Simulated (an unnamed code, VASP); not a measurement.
## TiNi in VASP and in the unnamed code

INCAR

```
SYSTEM = TiNi
PREC = Accurate
ENCUT = 520
EDIFF = 1E-7
ISMEAR = 0
SIGMA = 0.1
LREAL = .False.
LASPH = .True.
NELM = 100
ALGO = Normal
ISIF = 2
LWAVE = .False.
LCHARG = .False.
GGA = PE
NBANDS = 18
```

File KPOINTS:

```
Automatic mesh
0
Gamma
  14 14 14
  0 0 0
```

File POSCAR:

```
TiNi
1.0
    3.0111490561      0.0000000000      0.0000000000
    0.0000000000      3.0111490561      0.0000000000
    0.0000000000      0.0000000000      3.0111490561
Ti Ni
1 1
Direct
    0.5000000000      0.5000000000      0.5000000000
    0.0000000000      0.0000000000      0.0000000000
```

Input for the unnamed code:

```yaml
crystal:
  lattice:
    - [3.0111490561, 0.0, 0.0]
    - [0.0, 3.0111490561, 0.0]
    - [0.0, 0.0, 3.0111490561]
  atoms:
    - { symbol: Ti, position: [0.5, 0.5, 0.5] }
    - { symbol: Ni, position: [0.0, 0.0, 0.0] }
basis:
  ecutwfc: 420
kpoints:
  mp_grid: { grid: [14, 14, 14] }
hamiltonian:
  xc: pbe
scf:
  occupations: { method: gaussian, width: 0.1 }
output:
  forces: true
  stress: true
  eigenvalues: true
```

Alike in both runs: task single point; functional PBE; k mesh 14 × 14 × 14; occupations gaussian, width 0.1 eV; no spin polarisation.

```csv
,VASP,unnamed code
version,VASP 6.6.1,unnamed code
potentials or method,"VASP PAW PBE potentials, release 64 (Ti_sv, Ni)","scalar-relativistic, plane waves, PAW"
plane-wave cutoff (eV),520,420
valence electrons in the cell,22,30
```

```tsv
	VASP	unnamed code	unnamed code less VASP
gap on the k mesh at the Fermi level (eV)	none	none	-
pressure (GPa)	-0.1	0.0	+0.14
```

A gap of «none» marks a metal or a gap that the smearing closes. The functional is the same, so the differences come from potentials, cutoffs and numerics. The two sets of potentials don't hold the same shells in valence.

Spin polarisation is off, so any magnetic state and its effect on volume and gap are missing.
